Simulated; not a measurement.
# As (Pm-3m): notebook

Runs on As. Level: PBEsol. Tasks: relaxation of cell and atoms.

Program: an electronic-structure code. These are calculated values, not measurements. Logs are shortened: lines on timing, memory, paths and dates and some standing lists are left out, and cuts for length are marked.

### Step 1. The structure

It takes space group Pm-3m (No. 221, cubic). Conventional cell: a = 2.704 Å, b = 2.704 Å, c = 2.704 Å, α = 90.00°, β = 90.00°, γ = 90.00°. As (site symmetry m-3m) has 6 As at 2.70 Å as nearest neighbours.

This isn't the form of As at room conditions, which is rhombohedral.

### Step 2. Relaxation of cell and atoms, PBEsol, target pressure 20 GPa, at which the enthalpy is minimised

Input file input.yaml:

```yaml
crystal:
  lattice:
    - [2.7036817444, 0.0, 0.0]
    - [0.0, 2.7036817444, 0.0]
    - [0.0, 0.0, 2.7036817444]
  atoms:
    - { symbol: As, position: [0.5, 0.5, 0.5] }
hamiltonian:
  xc: pbesol
  pseudopotentials: { kind: paw }
kpoints:
  mp_grid: { grid: [10, 10, 10] }
scf:
  occupations: { method: fermi_dirac, width: 0.05 }
output:
  forces: true
  stress: true
  eigenvalues: true
  write_density: true
  write_potential: true
  elf: true
  volumetric_format: npy
relax:
  f_tol: 0.01
  max_steps: 40
  cell: { stress_tol: 0.05, p_target: 20.0 }
```

Potentials or basis: built-in PAW.

Run with:

```
dft run input.yaml --threads 2 --pin off --max-ram 5632MiB --backend cpu --events-out ev --progress --plain --runs-dir out
```

Log:

```text
Warning: RAYON_NUM_THREADS=2 ignored (pool sized by the plan → 2); use --threads N
Engine: dft, aarch64-unknown-linux-gnu
Pseudopotentials: kind: paw
Pseudopotential: As, paw, valence charge 15, recommended cutoff 420 eV (normal), As.paw
Functional definition: PBEsol
  exchange = pbesol_x
  correlation = pbesol_c
Crystal: 1 atoms, lattice volume = 19.764 Å³
Basis set: ecut = 420 eV, 389 PW (Γ), exchange–correlation on 40×40×40 points (8 copies of the dense FFT grid, shifted against one another)
Bands: 12, of which v1, the nominal top of the filled ones, is band 8 counted from 1 (7 counted from 0)
Symmetry: 48 space group operations
Space group: Pm-3m (ITA 221), of the structure as read, at distance tolerance 2.7e-5 Å
k-points: 56 of 1000
Non-local potential: As, projectors of the file, l = 0: 2, l = 1: 2, l = 2: 3, l = 3: 1
PAW form: soft (Blöchl's): semilocal exchange-correlation on the pseudo side does not see the compensation charge
PAW frozen core: As, regenerated for the run's functional, and the local potential with it (the file was generated under x = pbe(κ = 0.804, μ = 0.2195149727645171), c = pbe(β = 0.06672455060314922))
PAW one-centre angular grid: As, 590 points (default); XC on 64 Gauss nodes
Initial density: superposition of atomic densities (neutral atoms: chi_scale 0, normalization atom), corrected by the library's trained network
Initial wavefunctions: pseudopotential atomic-orbital guess
Functional: x = pbesol(κ = 0.804, μ = 0.12345679012345678), c = pbesol(β = 0.046)
SCF iter   1: F=—  HF=-4812.958611 eV  |F-HF|=—  |Δ(HF+E_count)|=         —  Δρ=8.48e-4  dr2=4.45e-5  ethr=1.77e-3  ⟨swp⟩=5.5  Hψ=3995  notcnv=0
preconditioner: auto → none  [metal: Δε(μ)=0.044 eV  Ē_g=15.055 eV  σ=0.050 eV  W_gap=0.21  n_scr=6 (ndim 8)  ℏωp=18.7 eV  f_vac=0.001  D(μ)=0.32/eV (n_scr^D=0)  sad-step TF]
SCF iter   2: F=—  HF=-4812.958282 eV  |F-HF|=—  |Δ(HF+E_count)|=   3.29e-4  Δρ=4.39e-4  dr2=1.35e-5  ethr=2.97e-7  ⟨swp⟩=2.1  Hψ=1553  notcnv=0
SCF iter   3: F=—  HF=-4812.958294 eV  |F-HF|=—  |Δ(HF+E_count)|=   1.20e-5  Δρ=1.55e-4  dr2=2.13e-6  ethr=9.00e-8  ⟨swp⟩=2.1  Hψ=1048  notcnv=0
SCF iter   4: F=—  HF=-4812.958298 eV  |F-HF|=—  |Δ(HF+E_count)|=   3.50e-6  Δρ=4.03e-5  dr2=3.53e-7  ethr=1.42e-8  ⟨swp⟩=2.0  Hψ=1071  notcnv=0
SCF iter   5: F=—  HF=-4812.958297 eV  |F-HF|=—  |Δ(HF+E_count)|=   4.02e-7  Δρ=2.02e-5  dr2=9.13e-8  ethr=2.35e-9  ⟨swp⟩=2.0  Hψ=1040  notcnv=0
SCF iter   6: F=-4812.958297 eV  HF=-4812.958297 eV  |F-HF|=2.76e-9  |Δ(HF+E_count)|=   1.17e-7  Δρ=2.18e-6  dr2=1.01e-9  ethr=6.09e-10  ⟨swp⟩=8.3  Hψ=4253  notcnv=0
SCF 1 converged in 6 iterations: F = -4812.958297 eV  dr2 = 1.01e-9
relax step   1: F+E_penalty+E_count = -4812.95829737 eV  Δ(F+E_penalty+E_count) = +0.000e0 eV  max|allowed force component| = 0.000e0 eV/Å  Δτ_max = 0.0000 Å  P = -1.562 GPa  Ω = 19.764 Å³  (6 SCF iters, dr2 threshold 1.00e-7 eV, accepted)
Crystal: 1 atoms, lattice volume = 17.012 Å³
Basis set: ecut = 420 eV, 341 PW (Γ), exchange–correlation on 40×40×40 points (8 copies of the dense FFT grid, shifted against one another)
Initial density: handed on by an earlier stage of this run
Initial wavefunctions: those handed on with the density
iter 1 solved again at ethr=4.21e-5 eV; its pass at ethr=3.10e-3 eV (dr2=6.31e-3 eV) is discarded
SCF iter   1: F=—  HF=-4812.852916 eV  |F-HF|=—  |Δ(HF+E_count)|=         —  Δρ=5.90e-3  dr2=6.31e-3  ethr=4.21e-5  ⟨swp⟩=1.0  Hψ=5312  notcnv=0
preconditioner: auto → none  [metal: Δε(μ)=0.111 eV  Ē_g=16.318 eV  σ=0.050 eV  W_gap=0.41  n_scr=6 (ndim 8)  ℏωp=20.1 eV  f_vac=0.000  D(μ)=0.28/eV (n_scr^D=0)]
SCF iter   2: F=—  HF=-4812.852201 eV  |F-HF|=—  |Δ(HF+E_count)|=   7.15e-4  Δρ=2.77e-3  dr2=1.18e-3  ethr=4.21e-5  ⟨swp⟩=2.0  Hψ=1026  notcnv=0
SCF iter   3: F=—  HF=-4812.852300 eV  |F-HF|=—  |Δ(HF+E_count)|=   9.87e-5  Δρ=4.01e-4  dr2=2.26e-5  ethr=7.89e-6  ⟨swp⟩=2.0  Hψ=772  notcnv=0
SCF iter   4: F=—  HF=-4812.852280 eV  |F-HF|=—  |Δ(HF+E_count)|=   1.99e-5  Δρ=1.05e-4  dr2=7.82e-7  ethr=1.51e-7  ⟨swp⟩=2.0  Hψ=1094  notcnv=0
SCF iter   5: F=-4812.852280 eV  HF=-4812.852280 eV  |F-HF|=8.55e-11  |Δ(HF+E_count)|=   3.45e-7  Δρ=5.88e-6  dr2=2.23e-9  ethr=6.67e-10  ⟨swp⟩=8.1  Hψ=4424  notcnv=0
SCF 2 converged in 5 iterations: F = -4812.852280 eV  dr2 = 2.23e-9
relax step   2: F+E_penalty+E_count = -4812.85228032 eV  Δ(F+E_penalty+E_count) = +1.060e-1 eV  max|allowed force component| = 0.000e0 eV/Å  Δτ_max = 0.0000 Å  P = +16.371 GPa  Ω = 17.012 Å³  energy of the carried Pulay correction = +5.049e-4 eV  (5 SCF iters, dr2 threshold 1.00e-7 eV, accepted)
Crystal: 1 atoms, lattice volume = 16.546 Å³
iter 1 solved again at ethr=1.58e-6 eV; its pass at ethr=3.10e-3 eV (dr2=2.37e-4 eV) is discarded
SCF iter   1: F=—  HF=-4812.798346 eV  |F-HF|=—  |Δ(HF+E_count)|=         —  Δρ=1.21e-3  dr2=2.35e-4  ethr=1.58e-6  ⟨swp⟩=1.8  Hψ=4910  notcnv=0
preconditioner: auto → none  [insulator: Δε(μ)=0.130 eV  Ē_g=16.544 eV  σ=0.050 eV  W_gap=0.54  n_scr=6 (ndim 8)  ℏωp=20.4 eV  f_vac=0.000  D(μ)=0.35/eV (n_scr^D=0)  ε∞_Penn≈2.5]
SCF iter   2: F=—  HF=-4812.798338 eV  |F-HF|=—  |Δ(HF+E_count)|=   7.39e-6  Δρ=5.89e-4  dr2=4.74e-5  ethr=1.57e-6  ⟨swp⟩=2.0  Hψ=1064  notcnv=0
SCF iter   3: F=—  HF=-4812.798342 eV  |F-HF|=—  |Δ(HF+E_count)|=   3.66e-6  Δρ=8.76e-5  dr2=9.70e-7  ethr=3.16e-7  ⟨swp⟩=1.0  Hψ=672  notcnv=0
SCF iter   4: F=-4812.798341 eV  HF=-4812.798341 eV  |F-HF|=8.76e-9  |Δ(HF+E_count)|=   6.69e-7  Δρ=2.03e-5  dr2=2.58e-8  ethr=6.67e-10  ⟨swp⟩=8.1  Hψ=5136  notcnv=0
SCF 3 converged in 4 iterations: F = -4812.798341 eV  dr2 = 2.58e-8
relax step   3: F+E_penalty+E_count = -4812.79834123 eV  Δ(F+E_penalty+E_count) = +5.394e-2 eV  max|allowed force component| = 0.000e0 eV/Å  Δτ_max = 0.0000 Å  P = +20.845 GPa  Ω = 16.546 Å³  energy of the carried Pulay correction = +5.979e-4 eV  (4 SCF iters, dr2 threshold 1.00e-7 eV, accepted)
Crystal: 1 atoms, lattice volume = 16.632 Å³
iter 1 solved again at ethr=5.48e-8 eV; its pass at ethr=3.10e-3 eV (dr2=8.22e-6 eV) is discarded
SCF iter   1: F=—  HF=-4812.809293 eV  |F-HF|=—  |Δ(HF+E_count)|=         —  Δρ=2.28e-4  dr2=7.95e-6  ethr=5.48e-8  ⟨swp⟩=2.0  Hψ=4798  notcnv=0
preconditioner: auto → none  [insulator: Δε(μ)=0.122 eV  Ē_g=16.494 eV  σ=0.050 eV  W_gap=0.50  n_scr=6 (ndim 8)  ℏωp=20.4 eV  f_vac=0.000  D(μ)=0.34/eV (n_scr^D=0)  ε∞_Penn≈2.5]
SCF iter   2: F=—  HF=-4812.809289 eV  |F-HF|=—  |Δ(HF+E_count)|=   4.46e-6  Δρ=1.11e-4  dr2=1.64e-6  ethr=5.30e-8  ⟨swp⟩=2.0  Hψ=1065  notcnv=0
SCF iter   3: F=-4812.809289 eV  HF=-4812.809289 eV  |F-HF|=6.38e-8  |Δ(HF+E_count)|=   3.12e-7  Δρ=1.58e-5  dr2=3.10e-8  ethr=6.67e-10  ⟨swp⟩=5.6  Hψ=3285  notcnv=0
SCF 4 converged in 3 iterations: F = -4812.809289 eV  dr2 = 3.10e-8
relax step   4: F+E_penalty+E_count = -4812.80928925 eV  Δ(F+E_penalty+E_count) = -1.095e-2 eV  max|allowed force component| = 0.000e0 eV/Å  Δτ_max = 0.0000 Å  P = +20.009 GPa  Ω = 16.632 Å³  energy of the carried Pulay correction = +5.806e-4 eV  (3 SCF iters, dr2 threshold 1.00e-7 eV, accepted)
Basis set: ecut = 420 eV, 341 PW (Γ), exchange–correlation on 36×36×36 points (8 copies of the dense FFT grid, shifted against one another)
Initial wavefunctions: pseudopotential atomic-orbital guess (no wavefunctions were taken with the density)
iter 1 solved again at ethr=2.37e-8 eV; its pass at ethr=3.10e-3 eV (dr2=3.56e-6 eV) is discarded
SCF iter   1: F=—  HF=-4812.808795 eV  |F-HF|=—  |Δ(HF+E_count)|=         —  Δρ=9.45e-5  dr2=4.38e-7  ethr=2.37e-8  ⟨swp⟩=2.9  Hψ=5726  notcnv=0
SCF iter   2: F=—  HF=-4812.808797 eV  |F-HF|=—  |Δ(HF+E_count)|=   1.82e-6  Δρ=5.90e-5  dr2=2.21e-7  ethr=2.92e-9  ⟨swp⟩=2.0  Hψ=1047  notcnv=0
SCF iter   3: F=—  HF=-4812.808797 eV  |F-HF|=—  |Δ(HF+E_count)|=   5.37e-8  Δρ=1.60e-5  dr2=1.03e-8  ethr=1.47e-9  ⟨swp⟩=1.9  Hψ=765  notcnv=0
SCF iter   4: F=—  HF=-4812.808797 eV  |F-HF|=—  |Δ(HF+E_count)|=   6.43e-9  Δρ=2.48e-6  dr2=4.08e-10  ethr=6.86e-11  ⟨swp⟩=2.0  Hψ=1030  notcnv=0
SCF iter   5: F=-4812.808797 eV  HF=-4812.808797 eV  |F-HF|=3.64e-12  |Δ(HF+E_count)|=  6.46e-11  Δρ=7.18e-8  dr2=4.95e-13  ethr=1.00e-12  ⟨swp⟩=3.6  Hψ=2633  notcnv=0
SCF 5 converged in 5 iterations: F = -4812.808797 eV  dr2 = 4.95e-13
relax step   5: F+E_penalty+E_count = -4812.80879677 eV  Δ(F+E_penalty+E_count) = +4.925e-4 eV  max|allowed force component| = 0.000e0 eV/Å  Δτ_max = 0.0000 Å  P = +19.999 GPa  Ω = 16.632 Å³  stress off target by 7.73e-4 GPa  SCF on the basis re-selected at this cell (its energy is not comparable with the rows above)  (5 SCF iters)
basis re-selected at this cell: Δ(F+E_penalty+E_count) = +4.925e-4 eV, ΔP = -0.010 GPa vs the last step (what re-selecting the basis moved, of the pressure what is left beyond the Pulay correction that the steps carried, after the strain that the cell walked since its last selection, with what the two solves' SCF thresholds leave and, on support functions, any second-order correction that the steps lacked; it is no measure of the basis error at this ecutwfc). The dense FFT grid was sized anew with the basis: this SCF ran on 18×18×18 points, the steps before it on 20×20×20, so part of this shift can come from that change (see relax.cell in the input reference). This SCF's stress stands 7.73e-4 GPa from its target on what of the cell is left free (relax.cell.stress_tol is 5.00e-2 GPa) and its largest allowed force component is 0.00e0 eV/Å (relax.f_tol is 1.00e-2 eV/Å): within both
SCF converged after 5 iterations
Free energy (F): -4812.808797 eV
Harris-Foulkes:  -4812.808797 eV  (|F-HF|=3.64e-12)
Internal energy: -4812.806038 eV  (E = F + TS)
E sigma→0 (E₀):  -4812.807417 eV
Entropy (-TS):   -0.002759 eV (-2.759 meV/atom)
Fermi energy:    14.686595 eV
--- Per-component energies (eV) ---
  E_band       = -173.916945
  E_kinetic    = 106.233094
  E_local      = -1394.196437  (includes V_loc(G=0)·N_el)
  E_nonlocal   = -667.925496
  E_hartree    = 816.114543
  E_xc         = -80.469276
  E_vxc        = -81.561335  (∫ρ·V_xc dr)
  E_paw        = -1792.895728  (= ΣΔE_a)
  E_vpaw       = 231.304131  (= ΣTr[D̂ρ^β])
  E_aug_tail   = 0.000006  (compensation charges beyond the density's cutoff)
  E_ewald      = -1800.633173
  E_core_change = 0.966429  (= ΣΔE_core)
  E_smearing   = -0.002759  (= −TS)
  E_closure    = 0.000000  (closes the sum)
  Σ components = -4812.808797   (vs F -4812.808797, Δ=0.00e0)
--- Forces (eV/Å), atoms counted from 1 ---
  atom   1  As     0.00000000    -0.00000000    -0.00000000
  max |Σ_I F_I| component: 1.31e-31 eV/Å
--- Stress (GPa, compression-positive) ---
       19.999227      -0.000000      -0.000000
       -0.000000      19.999227       0.000000
       -0.000000       0.000000      19.999227
  P = ⅓ Tr σ = 19.9992 GPa (199.992 kbar)
--- Band table (eV; the first three rows and the last of 56) ---
  k-point 0: bands = ["-21.4672", "-21.4672", "-21.2823", "-21.2823", "-21.2823", "-1.9401", "19.6008", "19.6008", "19.6008", "23.5678", "23.5678", "26.7714"]
  k-point 1: bands = ["-21.4664", "-21.4522", "-21.2869", "-21.2869", "-21.2819", "-1.7232", "17.0695", "19.8013", "19.8013", "23.7593", "25.2890", "28.1390"]
  k-point 2: bands = ["-21.4643", "-21.4131", "-21.2989", "-21.2989", "-21.2810", "-1.0791", "13.4982", "20.3789", "20.3789", "24.3231", "26.3939", "32.1403"]
  k-point 55: bands = ["-21.3854", "-21.3854", "-21.3854", "-21.2130", "-21.2130", "11.2409", "12.6161", "12.6161", "12.6161", "20.3873", "20.3873", "20.3873"]
--- Relaxed structure (4 steps of the walk, 4 accepted, 1 SCFs on fresh bases) ---
  F+E_penalty+E_count = -4812.80879677 eV   max|allowed force component| = 0.000e0 eV/Å   (the final SCF, on the basis selected at the relaxed cell)
  cell:  # Å, volume = 16.6323 Å³
    - [2.552606951841706, -3.113586743426031e-33, -1.0271626370065257e-33]
    - [-3.113586743426031e-33, 2.552606951841706, 1.0271626370065257e-33]
    - [-1.0271626370065257e-33, 1.0271626370065257e-33, 2.552606951841706]
  atoms:
    - { symbol: As, position: [0.5, 0.5, 0.5] }
```

Run time: 3.3 s. Hardware: 2 threads of Arm Neoverse V1, shared host; peak memory 0.27 GiB.

What came out:

```
Free energy                                            : -4812.8088 eV
Relaxed volume                                         : 16.63 Å³/atom
Relaxed cell                                           : a = 2.553 Å, b = 2.553 Å, c = 2.553 Å, α = 90.00°, β = 90.00°, γ = 90.00°
Space group after relaxing (to 0.05 Å)                 : Pm-3m (No. 221)
Energy change on relaxing (the enthalpy is what falls) : +149.5 meV/atom
Ionic steps                                            : 5
Pressure after relaxing                                : 20.0 GPa
Band gap on the k mesh                                 : none (metal or under the smearing width)
```

Step by step:
```csv
step,energy change (eV),largest force (eV/Å),volume (Å³)
1,0.0000,0.0000,19.76
2,0.1060,0.0000,17.01
3,0.1600,0.0000,16.55
4,0.1490,0.0000,16.63
5,0.1495,0.0000,16.63
```

Final structure:
```cif
data_structure
_symmetry_space_group_name_H-M 'P 1'
_symmetry_Int_Tables_number 1
_cell_length_a 2.5526
_cell_length_b 2.5526
_cell_length_c 2.5526
_cell_angle_alpha 90.000
_cell_angle_beta 90.000
_cell_angle_gamma 90.000
_cell_volume 16.63
loop_
_atom_site_label
_atom_site_type_symbol
_atom_site_fract_x
_atom_site_fract_y
_atom_site_fract_z
_atom_site_occupancy
As1 As 0.50000 0.50000 0.50000 1
```

Levels at points of the mesh, in eV from the Fermi level:
```
              k point  band 6  band 7  band 8  band 9  band 10  band 11
   (0.00, 0.00, 0.00)  -16.63    4.91    4.91    4.91     8.88     8.88
  (0.00, 0.00, -0.50)  -12.63   -8.36    7.91    7.91    12.18    15.14
 (0.00, -0.50, -0.50)   -8.37   -5.10   -5.10    1.69    10.82    19.36
(-0.50, -0.50, -0.50)   -3.45   -2.07   -2.07   -2.07     5.70     5.70
```

Caveat: the volume moved by over 15 %; the plane-wave basis is chosen anew once the cell has moved, so the energies of steps on either side of that aren't comparable; the PAW data sets come from PBE, with cores solved anew for the run's functional, which leaves a small shift of forces and pressure.

### Step 3. Relaxation of cell and atoms, PBEsol, target pressure 30 GPa, at which the enthalpy is minimised

input.yaml: that of step 2 with these lines changed.

```diff
@@ -25,2 +25,2 @@
   max_steps: 40
-  cell: { stress_tol: 0.05, p_target: 20.0 }
+  cell: { stress_tol: 0.05, p_target: 30.0 }
```

Potentials or basis: built-in PAW.

Run with:

```
dft run input.yaml --threads 2 --pin off --max-ram 5632MiB --backend cpu --events-out ev --progress --plain --runs-dir out
```

Run time: 3.8 s. Hardware: 2 threads of Arm Neoverse V1, shared host; peak memory 0.27 GiB.

The run converged. Its results:

```
Free energy                                            : -4812.6659 eV
Relaxed volume                                         : 15.71 Å³/atom
Relaxed cell                                           : a = 2.504 Å, b = 2.504 Å, c = 2.504 Å, α = 90.00°, β = 90.00°, γ = 90.00°
Space group after relaxing (to 0.05 Å)                 : Pm-3m (No. 221)
Energy change on relaxing (the enthalpy is what falls) : +292.4 meV/atom
Ionic steps                                            : 6
Pressure after relaxing                                : 30.0 GPa
Band gap on the k mesh                                 : none (metal or under the smearing width)
```

Step by step:
```csv
step,energy change (eV),largest force (eV/Å),volume (Å³)
1,0.0000,0.0000,19.76
2,0.1060,0.0000,17.01
3,0.3554,0.0000,15.39
4,0.2861,0.0000,15.74
5,0.2918,0.0000,15.71
6,0.2924,0.0000,15.71
```

Final structure:
```cif
data_structure
_symmetry_space_group_name_H-M 'P 1'
_symmetry_Int_Tables_number 1
_cell_length_a 2.5044
_cell_length_b 2.5044
_cell_length_c 2.5044
_cell_angle_alpha 90.000
_cell_angle_beta 90.000
_cell_angle_gamma 90.000
_cell_volume 15.71
loop_
_atom_site_label
_atom_site_type_symbol
_atom_site_fract_x
_atom_site_fract_y
_atom_site_fract_z
_atom_site_occupancy
As1 As 0.50000 0.50000 0.50000 1
```

Levels at points of the mesh, in eV from the Fermi level:
```tsv
k point	band 4	band 5	band 6	band 7	band 8	band 9	band 10	band 11	band 12
(0.00, 0.00, 0.00)	-36.15	-36.15	-17.37	5.05	5.05	5.05	8.85	8.85	12.55
(0.00, 0.00, -0.50)	-36.19	-36.15	-13.06	-9.01	8.31	8.31	12.33	15.40	16.23
(0.00, -0.50, -0.50)	-36.20	-36.08	-8.45	-5.54	-5.54	1.29	11.52	19.89	19.89
(-0.50, -0.50, -0.50)	-36.07	-36.07	-3.00	-2.29	-2.29	-2.29	5.48	5.48	5.48
```

Caveat: the volume moved by over 15 %; the plane-wave basis is chosen anew once the cell has moved, so the energies of steps on either side of that aren't comparable; the PAW data sets come from PBE, with cores solved anew for the run's functional, which leaves a small shift of forces and pressure.
